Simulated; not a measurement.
Input and command of a calculation (plane waves; scalar-relativistic PAW potentials unless the input names others):

```yaml
crystal:
  lattice:
    - [0.0, 2.7354025009, 2.7354025009]
    - [2.7354025009, 0.0, 2.7354025009]
    - [2.7354025009, 2.7354025009, 0.0]
  atoms:
    - { symbol: Al, position: [0.0, 0.0, 0.0] }
    - { symbol: P, position: [0.75, 0.75, 0.75] }
basis:
  ecutwfc: 420
kpoints:
  mp_grid: { grid: [8, 8, 8] }
hamiltonian:
  xc: pbe
scf:
  occupations: { method: fixed }
  max_iter: 2
output:
  forces: true
  eigenvalues: true
  stress: true
```

```bash
dft run input.yaml --threads 1 --pin off --max-ram 3072MiB --backend cpu --events-out ev --progress --plain --runs-dir out
```

Abridged log:
```
Basis set: ecut = 420 eV, 821 PW (Γ), exchange–correlation on 54×54×54 points (8 copies of the dense FFT grid, shifted against one another)
Bands: 8, of which v1, the nominal top of the filled ones, is band 4 counted from 1 (3 counted from 0)
Symmetry: 24 space group operations
k-points: 29 of 512 (time reversal used)
SCF iter   1: F=—  HF=-1294.438971 eV  |F-HF|=—  |Δ(HF+E_count)|=         —  Δρ=1.28e-3  dr2=1.18e-3  ethr=1.77e-3  ⟨swp⟩=7.4  Hψ=3782  notcnv=0
SCF iter   2: F=—  HF=-1294.438782 eV  |F-HF|=—  |Δ(HF+E_count)|=   1.89e-4  Δρ=4.17e-4  dr2=5.21e-5  ethr=1.47e-5  ⟨swp⟩=3.5  Hψ=1627  notcnv=0
Error: did not converge after 2 iterations: dr2 = 5.21e-5 (threshold 1.00e-7), under the density mixer `msr1`, which `scf.mixing.algorithm: auto` chose by the deck's other keys (type `scf.mixing.algorithm: msr1` to keep it); at k-index 0, counted from 0 in this SCF's own list of k-points, the highest band that the last eigensolve's fill by count filled, 4.990727 eV, and the lowest that it left empty, 8.250438 eV, lay 3.260e0 eV apart, the closest at any k-point: where those lie closer than the levels still move from one iteration to the next, and no symmetry of the run holds them equal, such a ...
```

**Question.** What should be changed?

**Answer.** The fault is too few SCF iterations (scf.max_iter: not typed → 2, the first being the value of the sound run). Setting it back cures it. The run stopped without converging. A reference run from the same start on usual settings converged with pressure 1.74 GPa, largest force 0.000 eV/Å, gap on the mesh 1.59 eV.

Time: 0.4 s on 1 thread of AMD EPYC 9R45 96-Core Processor (Zen 5), with other jobs on the host, peak memory 0.29 GiB.